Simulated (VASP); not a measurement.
# Ag (C2/m) in VASP: a series of runs

Runs on Ag. Level: PBE. Tasks: single point, relaxation of cell and atoms.

All numbers are computed with VASP 6.6.1; they aren't measurements. Logs are shortened: lines on timing, memory, paths and dates and some standing lists are left out, and cuts for length are marked.

### Step 1. The crystal as given

The structure is monoclinic, space group C2/m (No. 12). Conventional cell: a = 10.159 Å, b = 7.180 Å, c = 4.730 Å, α = 90.00°, β = 116.30°, γ = 90.00°. Around Ag (site symmetry m) lie 1 Ag at 1.53 Å. Ag (site symmetry m) has 1 Ag at 1.53 Å as nearest neighbours. Around Ag (site symmetry 1) lie 1 Ag at 1.54 Å.

The cell was built by a generator and needn't be a form met in nature.

### Step 2. Single point, PBE

File INCAR:

```
ALGO = Fast
EDIFF = 1E-6
ENCUT = 520
GGA = PE
ISIF = 2
ISMEAR = 0
LASPH = True
LCHARG = False
LREAL = False
LWAVE = False
NBANDS = 54
NELM = 100
PREC = Accurate
SIGMA = 0.1
```

File KPOINTS:

```
k-points
0
Gamma
  4 4 4
```

File POSCAR:

```
Ag
1.0
    5.0794408888     -3.5900239055      0.0000000000
    5.0794408888      3.5900239055      0.0000000000
   -2.0958142753      0.0000000000      4.2405492385
Ag
8
Direct
    0.8260000000      0.8260000000      0.1740000000
    0.1740000000      0.1740000000      0.8260000000
    0.2480000000      0.2480000000      0.1860000000
    0.7520000000      0.7520000000      0.8140000000
    0.7691000000      0.3029000000      0.1810000000
    0.6971000000      0.2309000000      0.8190000000
    0.2309000000      0.6971000000      0.8190000000
    0.3029000000      0.7691000000      0.1810000000
```

Potentials or basis: VASP PAW PBE potentials, release 64 (Ag).

Run with:

```console
$ cat potpaw_PBE.64/Ag/POTCAR > POTCAR
$ mpirun -np 1 vasp_std > vasp.out
```

OUTCAR:

```text
EDIFF = 1E-6
   ENCUT = 520
   GGA = PE
   ISIF = 2
   ISMEAR = 0
   LASPH = True
   LREAL = False
   NELM = 100
   PREC = Accurate

 ion  position               nearest neighbor table
   1  0.826  0.826  0.174-   4 1.53   5 2.86   8 2.86   7 3.25   6 3.25   7 3.34   6 3.34   5 3.40
                             8 3.40   4 3.43   2 3.51
   2  0.174  0.174  0.826-   3 1.53   6 2.86   7 2.86   5 3.25   8 3.25   5 3.34   8 3.34   7 3.40
                             6 3.40   3 3.43   1 3.51
   3  0.248  0.248  0.186-   2 1.53   5 2.88   8 2.88   7 3.25   6 3.25   7 3.28   6 3.28   8 3.38
                             5 3.38   2 3.43
   4  0.752  0.752  0.814-   1 1.53   6 2.88   7 2.88   5 3.25   8 3.25   5 3.28   8 3.28   6 3.38
                             7 3.38   1 3.43
   5  0.769  0.303  0.181-   6 1.54   1 2.86   3 2.88   2 3.25   4 3.25   4 3.28   2 3.34   8 3.35
                             3 3.38   1 3.40   6 3.41
   6  0.697  0.231  0.819-   5 1.54   2 2.86   4 2.88   1 3.25   3 3.25   3 3.28   1 3.34   7 3.35
                             4 3.38   2 3.40   5 3.41
   7  0.231  0.697  0.819-   8 1.54   2 2.86   4 2.88   1 3.25   3 3.25   3 3.28   1 3.34   6 3.35
                             4 3.38   2 3.40   8 3.41
   8  0.303  0.769  0.181-   7 1.54   1 2.86   3 2.88   2 3.25   4 3.25   4 3.28   2 3.34   5 3.35
                             3 3.38   1 3.40   7 3.41

 -----------------------------------------------------------------------------
|                                                                             |
|           W    W    AA    RRRRR   N    N  II  N    N   GGGG   !!!           |
|           W    W   A  A   R    R  NN   N  II  NN   N  G    G  !!!           |
|           W    W  A    A  R    R  N N  N  II  N N  N  G       !!!           |
|           W WW W  AAAAAA  RRRRR   N  N N  II  N  N N  G  GGG   !            |
|           WW  WW  A    A  R   R   N   NN  II  N   NN  G    G                |
|           W    W  A    A  R    R  N    N  II  N    N   GGGG   !!!           |
|                                                                             |
|     The distance between some ions is very small. Please check the          |
|     nearest-neighbor list in the OUTCAR file.                               |
|     I HOPE YOU KNOW WHAT YOU ARE DOING!                                     |
|                                                                             |
 -----------------------------------------------------------------------------

  LATTYP: Found a base centered monoclinic cell.
 ALAT       =    10.1588817776
 B/A-ratio  =     0.7067754078
 C/A-ratio  =     0.4656211067
 COS(beta)  =    -0.4430719219

  Lattice vectors:

 A1 = (   5.0794408888,  -3.5900239055,   0.0000000000)
 A2 = (   5.0794408888,   3.5900239055,   0.0000000000)
 A3 = (  -2.0958142753,   0.0000000000,   4.2405492385)

Analysis of symmetry for initial positions (statically):
=====================================================================
 Subroutine PRICEL returns:
 Original cell was already a primitive cell.

 Routine SETGRP: Setting up the symmetry group for a
 base centered monoclinic supercell.

 Subroutine GETGRP returns: Found  4 space group operations
 (whereof  4 operations were pure point group operations)
 out of a pool of  4 trial point group operations.

The static configuration has the point symmetry C_2h.

Analysis of symmetry for dynamics (positions and initial velocities):
=====================================================================
 Subroutine PRICEL returns:
 Original cell was already a primitive cell.

 Routine SETGRP: Setting up the symmetry group for a
 base centered monoclinic supercell.

 Subroutine GETGRP returns: Found  4 space group operations
 (whereof  4 operations were pure point group operations)
 out of a pool of  4 trial point group operations.

The dynamic configuration has the point symmetry C_2h.

 Subroutine INISYM returns: Found  4 space group operations
 (whereof  4 operations are pure point group operations),
 and found     1 'primitive' translations

----------------------------------------------------------------------------------------

                                     Primitive cell

  volume of cell :     154.6555

  direct lattice vectors                    reciprocal lattice vectors
[... 38 lines left out ...]
  Cartesian coordinates                     Fractional coordinates (reciprocal lattice)
     0.024609008 -0.034818710  0.012162554     0.250000000  0.000000000  0.000000000
     0.024609008  0.034818710  0.012162554     0.000000000  0.250000000  0.000000000
     0.000000000  0.000000000  0.058954627     0.000000000  0.000000000  0.250000000

  Length of vectors
     0.044338172  0.044338172  0.058954627

  Shift w.r.t. Gamma in fractional coordinates (k-lattice)
     0.000000000  0.000000000  0.000000000

 Subroutine IBZKPT returns following result:
 ===========================================

 Found     24 irreducible k-points:

 Following reciprocal coordinates:
            Coordinates               Weight
  0.000000  0.000000  0.000000      1.000000
  0.250000 -0.000000  0.000000      4.000000
  0.500000 -0.000000  0.000000      2.000000
  0.250000  0.250000  0.000000      2.000000
  0.500000  0.250000  0.000000      4.000000
 -0.250000  0.250000  0.000000      2.000000
[... 16 lines left out ...]
 -0.250000  0.250000  0.500000      2.000000
  0.500000  0.500000  0.500000      1.000000
   k-points           NKPTS =     24   k-points in BZ     NKDIM =     24   number of bands    NBANDS=     54
   number of dos      NEDOS =    301   number of ions     NIONS =      8
   total plane-waves  NPLWV =  82944
   dimension x,y,z NGX =    48 NGY =   48 NGZ =   36
   dimension x,y,z NGXF=    96 NGYF=   96 NGZF=   72
   ions per type =               8
   NGX,Y,Z   is equivalent  to a cutoff of  12.83, 12.83, 12.65 a.u.
   NGXF,Y,Z  is equivalent  to a cutoff of  25.66, 25.66, 25.30 a.u.
 SYSTEM =  unknown system
   PREC   = accura    normal or accurate (medium, high low for compatibility)
   ISTART =      0    job   : 0-new  1-cont  2-samecut
   ICHARG =      2    charge: 1-file 2-atom 10-const
   ISPIN  =      1    spin polarized calculation?
   LNONCOLLINEAR =      F non collinear calculations
   LSORBIT =      F    spin-orbit coupling
   LASPH  =      T    aspherical Exc in radial PAW
   ENCUT  =  520.0 eV  38.22 Ry    6.18 a.u.  11.57 11.57  8.80*2*pi/ulx,y,z
   NELM   =    100;   NELMIN=  2; NELMDL= -5     # of ELM steps
   EDIFF  = 0.1E-05   stopping-criterion for ELM
   LREAL  =      F    real-space projection
   EDIFFG = 0.1E-04   stopping-criterion for IOM
   NSW    =      0    number of steps for IOM
   IBRION =     -1    ionic relax: 0-MD 1-quasi-New 2-CG
   NFREE  =      0    steps in history (QN), initial steepest desc. (CG)
   ISIF   =      2    stress and relaxation
   ISYM   =      2    0-nonsym 1-usesym 2-fastsym
   POTIM  = 0.5000    time-step for ionic-motion
   TEBEG  =    0.0;   TEEND  =   0.0 temperature during run
   PSTRESS=    0.0 pullay stress
   NELECT =      88.0000    total number of electrons
   NUPDOWN=      -1.0000    fix difference up-down
   EMIN   =  10.00;   EMAX   =-10.00  energy-range for DOS
   EFERMI =   0.00;   METHOD = LEGACY
   ISMEAR =     0;   SIGMA  =   0.10  broadening in eV -4-tet -1-fermi 0-gaus
   EFERMI_NEDOS =   21; number of points for ismear=-14 and -15
   IALGO  =     68    algorithm
   IMIX   =      4    mixing-type and parameters
     AMIX     =   0.40;   BMIX     =  1.00
     AMIX_MAG =   1.60;   BMIX_MAG =  1.00
  volume/ion in A,a.u.               =      19.33       130.46
  Fermi-wavevector in a.u.,A,eV,Ry     =   1.356586  2.563575 25.039142  1.840325
  Thomas-Fermi vector in A             =   2.483576
   LORBIT       =      0    0 simple, 1 ext, 2 COOP (PROOUT), +10 PAW based schemes
   GGA     = PE    functional components
   LHFCALC =     F    Hartree Fock is set to
   AEXX    =    0.0000 exact exchange contribution
   IVDW    =     0    specifies the selected vdW correction
   LEPSILON=     F    determine dielectric tensor
   LRPA    =     F    only Hartree local field effects (RPA)
 non-spin polarized calculation
 RMM-DIIS sequential band-by-band and
 Gauss-broadening in eV      SIGMA  =   0.10
  energy-cutoff  :      520.00
  volume of cell :      154.66
 maximum number of plane-waves:      4179
 NGX is ok and might be reduce to    48

 number of electron      88.0000009 magnetization

 Free energy of the ion-electron system (eV)
  ---------------------------------------------------
  ext. energy  EPLUGINS =         0.00000000
  ---------------------------------------------------
  free energy    TOTEN  =        52.98035809 eV

  energy without entropy =       52.99279091  energy(sigma->0) =       52.98657450

 E-fermi :   7.4522     XC(G=0): -11.0981

 val. band max:        7.4152322394   @ k =   0.0000   0.0000   0.0000
 cond. band min:       7.4640612359   @ k =   0.5000   0.2500   0.5000
 fundamental gap:      0.0488289966
 Fermi energy:         7.4522199409

 k-point     1 :       0.0000    0.0000    0.0000
  band No.  band energies     occupation
      1      -4.1359      2.00000
      2      -4.0719      2.00000
      3      -3.9504      2.00000
      4      -3.9439      2.00000
      5      -3.8915      2.00000
      6      -3.5051      2.00000
[... 1357 lines left out ...]
     53      15.2300      0.00000
     54      15.8430      0.00000

------------------------ aborting loop because EDIFF is reached ----------------------------------------

  FORCE on cell =-STRESS in cart. coord.  units (eV):
  Direction    XX          YY          ZZ          XY          YZ          ZX
  --------------------------------------------------------------------------------------
  -------------------------------------------------------------------------------------
  Total       -2.0252465     -3.9875358    285.2776391      0.0000000      0.0000000     -3.0846562
  in kB      -20.9808521    -41.3094885   2955.3774619      0.0000000      0.0000000    -31.9559694
  external PRESSURE =     964.3623738 kB  Pullay stress =       0.0000000 kB

 VOLUME and BASIS-vectors are now :
 -----------------------------------------------------------------------------
  energy-cutoff  :      520.00
  volume of cell :      154.66
      direct lattice vectors                 reciprocal lattice vectors
     5.079440889 -3.590023905  0.000000000     0.098436031 -0.139274839  0.048650217
     5.079440889  3.590023905  0.000000000     0.098436031  0.139274839  0.048650217
    -2.095814275  0.000000000  4.240549238     0.000000000  0.000000000  0.235818509

 POSITION                                       TOTAL-FORCE (eV/Angst)
 -----------------------------------------------------------------------------------
      8.02656      0.00000      0.73786        -0.921894      0.000000     48.022125
      0.03650      0.00000      3.50269         0.921894      0.000000    -48.022125
      2.12958      0.00000      0.78874         0.720141      0.000000     48.024022
      5.93349      0.00000      3.45181        -0.720141      0.000000    -48.024022
      5.06582     -1.67367      0.76754        -0.847570      0.691572     47.663330
      2.99725     -1.67367      3.47301         0.847570      0.691572    -47.663330
      2.99725      1.67367      3.47301         0.847570     -0.691572    -47.663330
      5.06582      1.67367      0.76754        -0.847570     -0.691572     47.663330
 -----------------------------------------------------------------------------------
    total drift:                               -0.000000     -0.000000      0.000000

  FREE ENERGIE OF THE ION-ELECTRON SYSTEM (eV)
  ---------------------------------------------------
  free  energy   TOTEN  =        52.9803580912 eV

  energy  without entropy=       52.9927909139  energy(sigma->0) =       52.98657450
```

Wall time 84 s (1 thread of Intel Xeon 6975P-C (Granite Rapids), shared host); peak memory 0.33 GiB.

What came out:

```yaml
Free_energy: 52.9804 eV
Pressure: 96.4 GPa
Largest_force: 48.031 eV/Å
Band_gap_on_the_k_mesh: none (metal or under the smearing width)
```

Forces on the atoms (eV/Å):
```
Ag   -0.922   0.000  48.022
Ag    0.922   0.000 -48.022
Ag    0.720   0.000  48.024
Ag   -0.720   0.000 -48.024
Ag   -0.848   0.692  47.663
Ag    0.848   0.692 -47.663
Ag    0.848  -0.692 -47.663
Ag   -0.848  -0.692  47.663
```

Caveat: the k mesh is coarse (spacing up to 0.37 Å⁻¹), so the values aren't converged; the pressure on the cell as given is tens of GPa; forces of over 1 eV/Å show positions far from the minimum, so gaps and moduli don't describe the material at rest.

### Step 3. Single point, PBE

This run uses another cell than the first one, of 17.95 Å³/atom, 0.929 times its volume.

File INCAR:

```
PREC = Accurate
ENCUT = 520
EDIFF = 1E-6
ISMEAR = 0
SIGMA = 0.1
LREAL = False
LASPH = True
NELM = 100
ALGO = Fast
ISIF = 2
LWAVE = False
LCHARG = False
GGA = PE
NBANDS = 54
```

File KPOINTS:

```
regular mesh
0
Gamma
  4 4 4
```

File POSCAR:

```
Ag
1.0
    5.0478231200     -2.9486275188     -0.6883644016
    5.0478231200      2.9486275188     -0.6883644016
   -2.6574465947      0.0000000000      5.1863854405
Ag
8
Direct
    0.7500059768      0.7500059768      0.2500036287
    0.2499940232      0.2499940232      0.7499963713
    0.2500008605      0.2500008605      0.2500109906
    0.7499991395      0.7499991395      0.7499890094
    0.7499956578      0.2499989631      0.2499901581
    0.7500010369      0.2500043422      0.7500098419
    0.2500043422      0.7500010369      0.7500098419
    0.2499989631      0.7499956578      0.2499901581
```

Potentials or basis: VASP PAW PBE potentials, release 64 (Ag).

Run with:

```console
$ cat potpaw_PBE.64/Ag/POTCAR > POTCAR
$ mpirun -np 1 vasp_std > vasp.out
```

OUTCAR:

```text
PREC = Accurate
   ENCUT = 520
   EDIFF = 1E-6
   ISMEAR = 0
   LREAL = False
   LASPH = True
   NELM = 100
   ISIF = 2
   GGA = PE

 ion  position               nearest neighbor table
   1  0.750  0.750  0.250-   4 2.91   4 2.91   6 2.94   7 2.94   6 2.94   7 2.94   8 2.94   5 2.94
                             5 2.94   8 2.94   3 2.95   3 2.95
   2  0.250  0.250  0.750-   3 2.91   3 2.91   5 2.94   8 2.94   5 2.94   8 2.94   6 2.94   7 2.94
[... 1597 lines left out ...]
  Total       -0.0957630     -0.2069502     -0.1328888      0.0000000      0.0000000      0.0313946
  in kB       -1.0684342     -2.3089567     -1.4826484      0.0000000      0.0000000      0.3502713
  external PRESSURE =      -1.6200131 kB  Pullay stress =       0.0000000 kB

 VOLUME and BASIS-vectors are now :
 -----------------------------------------------------------------------------
  energy-cutoff  :      520.00
  volume of cell :      143.60
      direct lattice vectors                 reciprocal lattice vectors
     5.047823120 -2.948627519 -0.688364402     0.106493714 -0.169570418  0.054566202
     5.047823120  2.948627519 -0.688364402     0.106493714  0.169570418  0.054566202
    -2.657446595  0.000000000  5.186385440     0.028268814  0.000000000  0.207297139

 POSITION                                       TOTAL-FORCE (eV/Angst)
 -----------------------------------------------------------------------------------
      6.90742      0.00000      0.26406        -0.000018      0.000000     -0.000042
      0.53078      0.00000      3.54560         0.000018      0.000000      0.000042
      1.85953      0.00000      0.95247         0.000149      0.000000     -0.000103
      5.57867      0.00000      2.85719        -0.000149      0.000000      0.000103
      4.38346     -1.47430      0.60818        -0.000085      0.000013      0.000203
      3.05474     -1.47430      3.20147         0.000085      0.000013     -0.000203
      3.05474      1.47430      3.20147         0.000085     -0.000013     -0.000203
      4.38346      1.47430      0.60818        -0.000085     -0.000013      0.000203
 -----------------------------------------------------------------------------------
    total drift:                                0.000000      0.000000      0.000000

  FREE ENERGIE OF THE ION-ELECTRON SYSTEM (eV)
  ---------------------------------------------------
  free  energy   TOTEN  =       -21.5330045322 eV

  energy  without entropy=      -21.5134476521  energy(sigma->0) =      -21.52322609
```

It took 88 s on 1 thread of Intel Xeon 6975P-C (Granite Rapids), shared host; peak memory 0.37 GiB.

What came out:

* Free energy: -21.5330 eV
* Pressure: -0.2 GPa
* Band gap on the k mesh: none (metal or under the smearing width)

### Step 4. Single point, PBE

This run uses another cell than the first one: it holds 2 atoms, not 8.

File INCAR:

```
SYSTEM = Ag
  ALGO = Fast
  EDIFF = 1E-7
  ENCUT = 520
  GGA = PE
  ISIF = 2
  ISMEAR = 0
  LASPH = .True.
  LCHARG = .False.
  LREAL = .False.
  LWAVE = .False.
  NBANDS = 18
  NELM = 100
  PREC = Accurate
  SIGMA = 0.1
```

File KPOINTS:

```
k-points
0
Gamma
  18 18 10
  0 0 0
```

File POSCAR:

```
Ag
1.0
    2.9339475023      0.0000000000      0.0000000000
   -1.4669737512      2.5408730704      0.0000000000
    0.0000000000      0.0000000000      4.8000634374
Ag
2
Direct
    0.3333333333      0.6666666667      0.2500000000
    0.6666666667      0.3333333333      0.7500000000
```

Run with:

```console
$ cat potpaw_PBE.64/Ag/POTCAR > POTCAR
$ mpirun -np 1 vasp_std > vasp.out
```

Run time: 47 s. Hardware: 1 thread of AMD EPYC 9R45 (Zen 5), shared host; peak memory 0.21 GiB.

The run converged. Its results:

```yaml
Free_energy: -5.4274 eV
Pressure: 0.0 GPa
Band_gap_on_the_k_mesh: none (metal or under the smearing width)
```

Levels at points of the mesh, in eV from the Fermi level:
```tsv
k point	band 9	band 10	band 11	band 12	band 13	band 14
(0.00, 0.00, 0.00)	-4.00	-3.07	-3.07	-0.27	3.33	15.54
(0.50, 0.00, 0.00)	-2.90	-2.82	0.14	1.46	6.68	6.95
(0.00, 0.00, 0.50)	-3.36	-3.36	-3.36	-3.36	10.76	10.76
(0.50, 0.00, 0.50)	-2.87	-2.87	0.83	0.83	4.34	4.34
```

(Continued in part 2 of 2.)
